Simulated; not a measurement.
Li16Nb2N8O — coordination and ⁶Li quadrupole coupling

Cell: a computed structure from the Materials Project (it need not be an observed phase), atoms as given.

Space group R-3:H (No. 148); a = 6.0065, c = 25.5586 Å, γ = 120.00°.

| site | Wyckoff | site symmetry | x | y | z |
| --- | --- | --- | --- | --- | --- |
| Li1 | 6c | 3. | 0.0000 | 0.0000 | 0.4172 |
| Li3 | 6c | 3. | 0.0000 | 0.0000 | 0.0777 |
| Li5 | 18f | 1 | 0.6986 | 0.6738 | 0.3571 |
| Li11 | 18f | 1 | 0.9459 | 0.6435 | 0.4751 |
| Nb | 6c | 3. | 0.0000 | 0.0000 | 0.7506 |
| N19 | 6c | 3. | 0.0000 | 0.0000 | 0.6733 |
| N21 | 18f | 1 | 0.0218 | 0.3539 | 0.4421 |
| O | 3a | -3. | 0.0000 | 0.0000 | 0.0000 |

One atom of each set is listed; the run and its k-mesh use a cell of 27 atoms with edges of 9.20, 9.20, 9.20 Å.

The numbers come from a DFT calculation (r2SCAN, plane waves and PAW, scalar-relativistic, 500 eV cutoff, Γ-centred 5×5×5 k-points, Fermi–Dirac smearing 0.02 eV).

Q(⁶Li) = -0.8080 mb.

**Question.** Order the Li environments from the weakest to the strongest quadrupole coupling.
A. Li5: 3 N at 2.04–2.22 Å, 1 O at 2.05 Å; also 5 Li at 2.30–2.46 Å
B. Li11: 4 N at 2.06–2.34 Å; also 5 Li at 2.37–2.49 Å
C. Li3: 1 O at 1.99 Å, 3 N at 2.22 Å; also 6 Li at 2.39–2.42 Å
D. Li1: 4 N at 2.16–2.31 Å; also 6 Li at 2.43–2.49 Å

**Answer.** C (0.001 MHz, η = 0.00), D (0.002 MHz, η = 0.00), A (0.002 MHz, η = 0.78), B (0.003 MHz, η = 0.86).

An axis of threefold or higher order runs through Li3 and Li1, so V_zz lies along it and η is zero. Like point charges on the first shell alone (each adding as 1/d³) would give another order (Li1 < Li3 < Li5 < Li11): the kind of neighbour, the covalent part of each bond and the atoms beyond the first shell count as well.

The largest force is 0.5 eV/Å, so the atoms aren't at the calculated equilibrium and relaxing them would move these values. With these PAW files V_zz is typically within 2 to 3 % of all-electron values, but misses above 10 % occur on Li.

Time and hardware: the run behind this (27 atoms in its input) needed 2.3 min of wall time on one thread of Arm Neoverse V1. The command was `dft run input.yaml --threads 1 --pin off --max-ram 2560MiB --backend cpu --events-out ev --progress --plain --runs-dir out`. The host was shared, so the time is rough. The program was a development build.
